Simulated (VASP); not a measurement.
# AlP (F-43m) in VASP: further runs

Runs on AlP. Level: PBE. Tasks: G0W0 quasiparticle levels, evGW0 quasiparticle levels.

All numbers are computed with VASP 6.6.1; they aren't measurements. Logs are shortened: lines on timing, memory, paths and dates and some standing lists are left out, and cuts for length are marked.

## 1. The structure

The structure is cubic, space group F-43m (No. 216). The conventional cell has a = 5.451 Å, b = 5.451 Å, c = 5.451 Å, α = 90.00°, β = 90.00°, γ = 90.00°. P (site symmetry -43m) is surrounded by 4 Al at 2.36 Å. Al (site symmetry -43m) has 4 P at 2.36 Å as nearest neighbours.

## 2. G0W0 quasiparticle levels, PBE

Contents of POSCAR:

```
AlP
1.0
    0.0000000000      2.7255000000      2.7255000000
    2.7255000000      0.0000000000      2.7255000000
    2.7255000000      2.7255000000      0.0000000000
P Al
1 1
Direct
    0.7500000000      0.7500000000      0.7500000000
    0.0000000000      0.0000000000      0.0000000000
```

Contents of INCAR.step1:

```
SYSTEM = AlP
ALGO = Normal
EDIFF = 1E-8
ENCUT = 450
GGA = PE
ISMEAR = 0
LASPH = .True.
LCHARG = .False.
LREAL = .False.
LWAVE = .True.
NELM = 80
PREC = Accurate
SIGMA = 0.01
```

Contents of INCAR.step2:

```
SYSTEM = AlP
ALGO = Exact
EDIFF = 1E-8
ENCUT = 450
GGA = PE
ISMEAR = 0
ISTART = 1
LASPH = .True.
LCHARG = .False.
LOPTICS = .True.
LREAL = .False.
LWAVE = .True.
NBANDS = 57
NELM = 1
PREC = Accurate
SIGMA = 0.01
```

Contents of INCAR.step3:

```
SYSTEM = AlP
ALGO = EVGW0
EDIFF = 1E-8
ENCUT = 450
ENCUTGW = 100
GGA = PE
ISMEAR = 0
ISTART = 1
LASPH = .True.
LCHARG = .False.
LREAL = .False.
LWAVE = .False.
NBANDS = 57
NBANDSGW = 12
NELMGW = 1
NOMEGA = 48
PREC = Accurate
PRECFOCK = Fast
SIGMA = 0.01
```

Contents of KPOINTS:

```
k-points
0
Gamma
  5 5 5
  0 0 0
```

Potentials or basis: VASP PAW PBE potentials, release 64 (P_GW, Al_GW).

On the command line:

```
> cat potpaw_PBE.64/P_GW/POTCAR potpaw_PBE.64/Al_GW/POTCAR > POTCAR
> cp INCAR.step1 INCAR
> mpirun -np 1 vasp_std > vasp.out
> cp INCAR.step2 INCAR
> mpirun -np 1 vasp_std > vasp.out
> cp INCAR.step3 INCAR
> mpirun -np 1 vasp_std > vasp.out
```

OUTCAR:

```text
SYSTEM = AlP
   EDIFF = 1E-8
   ENCUT = 450
   ENCUTGW = 100
   GGA = PE
   ISMEAR = 0
   ISTART = 1
   LASPH = .True.
   LREAL = .False.
   NELMGW = 1
   PREC = Accurate
   PRECFOCK = Fast

 ion  position               nearest neighbor table
   1  0.750  0.750  0.750-   2 2.36   2 2.36   2 2.36   2 2.36
   2  0.000  0.000  0.000-   1 2.36   1 2.36   1 2.36   1 2.36

  LATTYP: Found a face centered cubic cell.
 ALAT       =     5.4510000000

  Lattice vectors:

 A1 = (   0.0000000000,   2.7255000000,   2.7255000000)
 A2 = (   2.7255000000,   0.0000000000,   2.7255000000)
 A3 = (   2.7255000000,   2.7255000000,   0.0000000000)

Analysis of symmetry for initial positions (statically):
=====================================================================
 Subroutine PRICEL returns:
 Original cell was already a primitive cell.

 Routine SETGRP: Setting up the symmetry group for a
 face centered cubic supercell.

 Subroutine GETGRP returns: Found 24 space group operations
 (whereof 24 operations were pure point group operations)
 out of a pool of 48 trial point group operations.

The static configuration has the point symmetry T_d .

Analysis of symmetry for dynamics (positions and initial velocities):
=====================================================================
 Subroutine PRICEL returns:
 Original cell was already a primitive cell.

 Routine SETGRP: Setting up the symmetry group for a
 face centered cubic supercell.

 Subroutine GETGRP returns: Found 24 space group operations
 (whereof 24 operations were pure point group operations)
 out of a pool of 48 trial point group operations.

The dynamic configuration has the point symmetry T_d .

 Subroutine INISYM returns: Found 24 space group operations
 (whereof 24 operations are pure point group operations),
 and found     1 'primitive' translations

----------------------------------------------------------------------------------------

                                     Primitive cell

  volume of cell :      40.4919

  direct lattice vectors                    reciprocal lattice vectors
     0.000000000  2.725500000  2.725500000    -0.183452578  0.183452578  0.183452578
     2.725500000  0.000000000  2.725500000     0.183452578 -0.183452578  0.183452578
     2.725500000  2.725500000  0.000000000     0.183452578  0.183452578 -0.183452578

  length of vectors
     3.854439064  3.854439064  3.854439064     0.317749185  0.317749185  0.317749185

  position of ions in fractional coordinates (direct lattice)
     0.750000000  0.750000000  0.750000000
     0.000000000  0.000000000  0.000000000

  ion indices of the primitive-cell ions
   primitive index   ion index
                 1           1
                 2           2

----------------------------------------------------------------------------------------

 KPOINTS: k-points

Automatic generation of k-mesh.
 Grid dimensions read from file:
 generate k-points for:    5    5    5

 Generating k-lattice:

  Cartesian coordinates                     Fractional coordinates (reciprocal lattice)
    -0.036690516  0.036690516  0.036690516     0.200000000  0.000000000  0.000000000
     0.036690516 -0.036690516  0.036690516     0.000000000  0.200000000  0.000000000
     0.036690516  0.036690516 -0.036690516     0.000000000  0.000000000  0.200000000

  Length of vectors
     0.063549837  0.063549837  0.063549837

  Shift w.r.t. Gamma in fractional coordinates (k-lattice)
     0.000000000  0.000000000  0.000000000

 Subroutine IBZKPT returns following result:
 ===========================================

 Found     10 irreducible k-points:

 Following reciprocal coordinates:
            Coordinates               Weight
  0.000000  0.000000  0.000000      1.000000
  0.200000  0.000000  0.000000      8.000000
  0.400000  0.000000  0.000000      8.000000
  0.200000  0.200000  0.000000      6.000000
  0.400000  0.200000  0.000000     24.000000
 -0.400000  0.200000  0.000000     24.000000
 -0.200000  0.200000  0.000000     12.000000
  0.400000  0.400000  0.000000      6.000000
 -0.400000  0.400000  0.000000     12.000000
 -0.400000  0.400000  0.200000     24.000000
   k-points           NKPTS =     10   k-points in BZ     NKDIM =    125   number of bands    NBANDS=     57
   number of dos      NEDOS =    301   number of ions     NIONS =      2
   total plane-waves  NPLWV =  21952
   dimension x,y,z NGX =    28 NGY =   28 NGZ =   28
   dimension x,y,z NGXF=    56 NGYF=   56 NGZF=   56
   ions per type =               1   1
   NGX,Y,Z   is equivalent  to a cutoff of  12.08, 12.08, 12.08 a.u.
   NGXF,Y,Z  is equivalent  to a cutoff of  24.15, 24.15, 24.15 a.u.
 SYSTEM =  AlP
   PREC   = accura    normal or accurate (medium, high low for compatibility)
   ISTART =      1    job   : 0-new  1-cont  2-samecut
   ICHARG =      0    charge: 1-file 2-atom 10-const
   ISPIN  =      1    spin polarized calculation?
   LNONCOLLINEAR =      F non collinear calculations
   LSORBIT =      F    spin-orbit coupling
   LASPH  =      T    aspherical Exc in radial PAW
   ENCUT  =  450.0 eV  33.07 Ry    5.75 a.u.   6.67  6.67  6.67*2*pi/ulx,y,z
   NELM   =     60;   NELMIN=  2; NELMDL=  0     # of ELM steps
   EDIFF  = 0.1E-07   stopping-criterion for ELM
   LREAL  =      F    real-space projection
   EDIFFG = 0.1E-06   stopping-criterion for IOM
   NSW    =      0    number of steps for IOM
   IBRION =     -1    ionic relax: 0-MD 1-quasi-New 2-CG
   NFREE  =      0    steps in history (QN), initial steepest desc. (CG)
   ISIF   =      0    stress and relaxation
   ISYM   =      3    0-nonsym 1-usesym 2-fastsym
   POTIM  = 0.5000    time-step for ionic-motion
   TEBEG  =    0.0;   TEEND  =   0.0 temperature during run
   PSTRESS=    0.0 pullay stress
   NELECT =       8.0000    total number of electrons
   NUPDOWN=      -1.0000    fix difference up-down
   EMIN   =  10.00;   EMAX   =-10.00  energy-range for DOS
   EFERMI =   0.00;   METHOD = LEGACY
   ISMEAR =     0;   SIGMA  =   0.01  broadening in eV -4-tet -1-fermi 0-gaus
   EFERMI_NEDOS =   21; number of points for ismear=-14 and -15
   IALGO  =     38    algorithm
   IMIX   =      4    mixing-type and parameters
     AMIX     =   0.40;   BMIX     =  1.00
     AMIX_MAG =   1.60;   BMIX_MAG =  1.00
  volume/ion in A,a.u.               =      20.25       136.63
  Fermi-wavevector in a.u.,A,eV,Ry     =   0.953488  1.801831 12.369596  0.909140
  Thomas-Fermi vector in A             =   2.082148
   LORBIT       =      0    0 simple, 1 ext, 2 COOP (PROOUT), +10 PAW based schemes
   GGA     = PE    functional components
   LHFCALC =     T    Hartree Fock is set to
   PRECFOCK=fast      Normal, Fast or Accurate (Low or Medium for compatibility)
   ENCUT4O =  -1.0   cutoff for four orbital integrals eV
   NKREDX  =     1    reduce k-point grid by
   NKREDY  =     1    reduce k-point grid by
   NKREDZ  =     1    reduce k-point grid by
   AEXX    =    1.0000 exact exchange contribution
   HFSCREEN=    0.0000 screening length (either q_TF or 0.3 A-1)
   HFSCREENC=   0.0000 screening length for correlation (either q_TF or 0.3 A-1)
   ENCUTFOCK=  -1.0 apply spherical cutoff to Coloumb kernel
   IVDW    =     0    specifies the selected vdW correction
   LEPSILON=     F    determine dielectric tensor
   LRPA    =     F    only Hartree local field effects (RPA)
   LRPAFORCE           =     F    calculate RPA forces
   ENCUTGW             = 100.0    cutoff for response function in eV
   ENCUTGWSOFT         =  80.0    soft cutoff for Coulomb kernel in GW response function in eV
   ENCUTLF             =  -1.0    cutoff for local field effects
   NELMGW              =     1    number of iterations in solving QP/BSE equation
   NELMHF              =     1    number of iterations in the inner HF iteration
   NKREDLFX            =     1    NKREDLFY  =   1   NKREDLFZ  =   1
 non-spin polarized calculation
 Gauss-broadening in eV      SIGMA  =   0.01
  energy-cutoff  :      450.00
  volume of cell :       40.49
 maximum number of plane-waves:       893
  NGX = 16; NGY = 16; NGZ = 16
   NGX = 13   NGY = 13   NGZ = 13
 maximum number of plane-waves:        97
 NGX is ok and might be reduce to    14

 QP shifts <psi_nk| G(iteration)W_0 |psi_nk>: iteration 1
 for sc-GW calculations column KS-energies equals QP-energies in previous step
 and V_xc(KS)=  KS-energies - (<T + V_ion + V_H > + <T+V_H+V_ion>^1  + <V_x>^1)

 k-point   1 :       0.0000    0.0000    0.0000
  band No.  KS-energies  QP-energies   sigma(KS)   V_xc(KS)     V^pw_x(r,r')   Z            occupation Imag(sigma)

      1      -7.6183      -8.0363     -11.7208     -11.0822     -18.4341       0.6545       2.0000       1.2577
      2       3.9200       3.5109     -12.5111     -11.9730     -14.0417       0.7603       2.0000       0.0598
      3       3.9200       3.5109     -12.5111     -11.9730     -14.0417       0.7603       2.0000       0.0598
      4       3.9200       3.5109     -12.5111     -11.9730     -14.0417       0.7603       2.0000       0.0598
      5       7.2601       7.7397      -9.5273     -10.1508      -5.5839       0.7693       0.0000      -0.0846
      6       8.4772       8.9866      -9.0024      -9.6721      -4.9030       0.7605       0.0000      -0.0939
      7       8.4772       8.9866      -9.0024      -9.6721      -4.9030       0.7605       0.0000      -0.0939
      8       8.4772       8.9866      -9.0024      -9.6721      -4.9030       0.7605       0.0000      -0.0939
      9      12.7309      13.3241      -9.1509      -9.9491      -4.1786       0.7433       0.0000      -0.2080
     10      12.7309      13.3241      -9.1509      -9.9491      -4.1786       0.7433       0.0000      -0.2080
     11      14.2424      14.3568      -7.6623      -7.8142      -2.3120       0.7530       0.0000      -0.3527
     12      16.2018      16.3408      -7.8652      -8.0511      -2.1150       0.7480       0.0000      -0.6057

 k-point   2 :       0.2000    0.0000    0.0000
  band No.  KS-energies  QP-energies   sigma(KS)   V_xc(KS)     V^pw_x(r,r')   Z            occupation Imag(sigma)

      1      -7.1842      -7.5935     -11.8179     -11.2037     -18.3784       0.6663       2.0000       1.1901
      2       1.5124       1.0011     -11.7139     -11.0208     -13.9326       0.7377       2.0000       0.0944
      3       3.5949       3.1649     -12.3671     -11.8000     -13.9718       0.7584       2.0000       0.0614
      4       3.5949       3.1649     -12.3671     -11.8000     -13.9718       0.7584       2.0000       0.0614
      5       7.4481       7.9193      -9.1391      -9.7517      -5.2326       0.7693       0.0000      -0.0833
      6       9.0083       9.5240      -9.0775      -9.7593      -4.8187       0.7566       0.0000      -0.1037
      7       9.0083       9.5240      -9.0775      -9.7593      -4.8187       0.7566       0.0000      -0.1037
      8      10.1161      10.6141      -9.7677     -10.4339      -5.2775       0.7474       0.0000      -0.1333
      9      12.0669      12.5513      -8.8193      -9.4663      -3.9403       0.7488       0.0000      -0.2004
     10      12.0669      12.5513      -8.8193      -9.4663      -3.9403       0.7488       0.0000      -0.2004
     11      14.5944      14.6373      -7.5620      -7.6188      -2.1017       0.7555       0.0000      -0.4170
     12      16.6537      16.8715      -8.0856      -8.3748      -2.3451       0.7530       0.0000      -0.5639
[... 100 lines left out ...]
      1      -5.2547      -5.5632     -12.5981     -12.1539     -18.5374       0.6944       2.0000       0.8740
      2      -1.2090      -1.7694     -11.1851     -10.3812     -14.6666       0.6971       2.0000       0.2314
      3       0.7177       0.1227     -11.1252     -10.3078     -13.5871       0.7278       2.0000       0.1112
      4       2.0455       1.5037     -11.8560     -11.1264     -13.9695       0.7426       2.0000       0.0805
      5       6.1397       6.4161      -8.2995      -8.6537      -4.6892       0.7805       0.0000      -0.0738
      6       8.2002       8.6224      -9.0557      -9.6066      -5.0608       0.7665       0.0000      -0.0918
      7      12.9756      13.4573      -9.3522     -10.0117      -3.9208       0.7304       0.0000      -0.3007
      8      13.2897      13.8703      -9.9492     -10.7431      -4.6646       0.7314       0.0000      -0.2867
      9      13.7487      14.1381      -9.1988      -9.7353      -3.4337       0.7259       0.0000      -0.3816
     10      14.2660      14.8100      -9.4367     -10.1728      -3.9721       0.7390       0.0000      -0.3716
     11      18.5206      19.1032     -10.0688     -10.8629      -3.6236       0.7336       0.0000      -0.8162
     12      19.0842      19.6920      -9.9071     -10.7296      -3.4794       0.7390       0.0000      -0.9048

 k-point  10 :      -0.4000    0.4000    0.2000
  band No.  KS-energies  QP-energies   sigma(KS)   V_xc(KS)     V^pw_x(r,r')   Z            occupation Imag(sigma)

      1      -5.4513      -5.7786     -12.4827     -12.0111     -18.4744       0.6940       2.0000       0.9063
      2      -0.9147      -1.4671     -11.2981     -10.5113     -14.6436       0.7021       2.0000       0.2077
      3       0.7995       0.2102     -11.2135     -10.4057     -13.6697       0.7296       2.0000       0.1101
      4       1.7258       1.1817     -11.4318     -10.6981     -13.4973       0.7416       2.0000       0.0838
      5       7.9167       8.2424      -8.9160      -9.3408      -4.9904       0.7669       0.0000      -0.0903
      6       9.0567       9.5429      -9.1918      -9.8329      -4.9826       0.7585       0.0000      -0.1034
      7       9.6203      10.0863      -8.9936      -9.6123      -4.5169       0.7531       0.0000      -0.1223
      8      12.5826      13.0652      -9.3911     -10.0463      -4.2251       0.7365       0.0000      -0.2513
      9      13.5287      14.0618      -9.6637     -10.3984      -4.0490       0.7256       0.0000      -0.3432
     10      15.1595      15.6347      -9.3490      -9.9941      -3.5713       0.7366       0.0000      -0.4751
     11      18.0472      18.5732      -9.6824     -10.3978      -3.3324       0.7352       0.0000      -0.7868
     12      18.8440      19.3587      -9.5879     -10.2847      -3.3123       0.7387       0.0000      -0.8231
```

It took 43 s on 1 thread of Intel Xeon 6975P-C (Granite Rapids), shared host; peak memory 0.34 GiB.

What came out:

```yaml
Band_gap_on_the_k_mesh_mean-field_level: 1.81 eV, indirect (least direct gap 3.34 eV)
Quasiparticle_gap: 2.46 eV
Least_direct_quasiparticle_gap: 4.23 eV
```

Caveat: bands, screening cutoff and mesh are small and nothing is extrapolated, so the quasiparticle values aren't converged; an odd mesh through Γ misses points on the zone boundary, where band edges often lie.

[end of part 1 of 2]
